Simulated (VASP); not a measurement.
Runs of VASP 6.6.1 on SiRu. The structure is cubic, space group Pm-3m (No. 221). Conventional cell: a = 2.916 Å, b = 2.916 Å, c = 2.916 Å, α = 90.00°, β = 90.00°, γ = 90.00°. Si (site symmetry m-3m) has 8 Ru at 2.53 Å as nearest neighbours. Ru (site symmetry m-3m) has 8 Si at 2.53 Å as nearest neighbours. The cell comes from a database or a generator and needn't be the stable form of this composition.

| task | level | potentials or basis | cell | k mesh | cutoff (eV) | gap on the mesh (eV) | pressure (GPa) | relaxed volume (Å³/atom) |
| --- | --- | --- | --- | --- | --- | --- | --- | --- |
| relaxation of cell and atoms | PBEsol | VASP PAW PBE potentials, release 64 (Si, Ru_pv) | relaxed | 14 × 14 × 14 | 300 | none | 0.0 | 12.30 |
| relaxation of cell and atoms | RPBE | VASP PAW PBE potentials, release 64 (Si, Ru_pv) | relaxed | 14 × 14 × 14 | 600 | none | 0.0 | (a) |
| relaxation of cell and atoms | PBEsol | VASP PAW PBE potentials, release 64 (Si, Ru_pv) | relaxed | 14 × 14 × 14 | 600 | none | 0.0 | 12.32 |
| relaxation of cell and atoms | PBEsol | VASP PAW PBE potentials, release 64 (Si, Ru) | relaxed | 14 × 14 × 14 | 580 | none | 0.0 | 12.34 |
| single point | PBEsol | VASP PAW PBE potentials, release 64 (Si, Ru_pv) | as given | 14 × 14 × 14 | 520 | none | -1.7 | - |
| relaxation of cell and atoms | PBEsol | VASP PAW PBE potentials, release 64 (Si, Ru_pv) | relaxed | 6 × 6 × 6 | 600 | none | 0.0 | 12.35 |
| relaxation of cell and atoms | LDA | VASP PAW LDA potentials, release 64 (Si, Ru_pv) | relaxed | 14 × 14 × 14 | 600 | none | 0.0 | (b) |

Alike in all rows: no spin polarisation; smearing gaussian 0.1 eV.

Problem. Fill in the values left out.

Solution. (a) 12.80; (b) 12.14.

Caveats: the PAW data sets were made with another functional, which shifts forces and pressure a little (some runs); the cutoff is under 1.25 times the usual one of these potentials, so pressure, stress and relaxed cells hold a basis-set (Pulay) error (some runs).

A k mesh can miss the band edges, and the runs leave out spin-orbit coupling on Ru.

A gap of «none» marks a metal or a gap under the smearing width.

The runs don't all hold the same shells in valence.

Runs at the PBE level aren't shown here.

Wall time of the runs with 2 atoms in the input: PBEsol single point, 16 s; PBEsol cell relaxation (4 runs), 11 to 39 s each; LDA cell relaxation, 40 s; RPBE cell relaxation, 49 s. They ran on one MPI rank of Intel Xeon Platinum 8488C (Sapphire Rapids). Launch command: `mpirun -np 1 vasp_std > vasp.out`. Each time covers all that its run computed. The hosts were shared with other jobs.
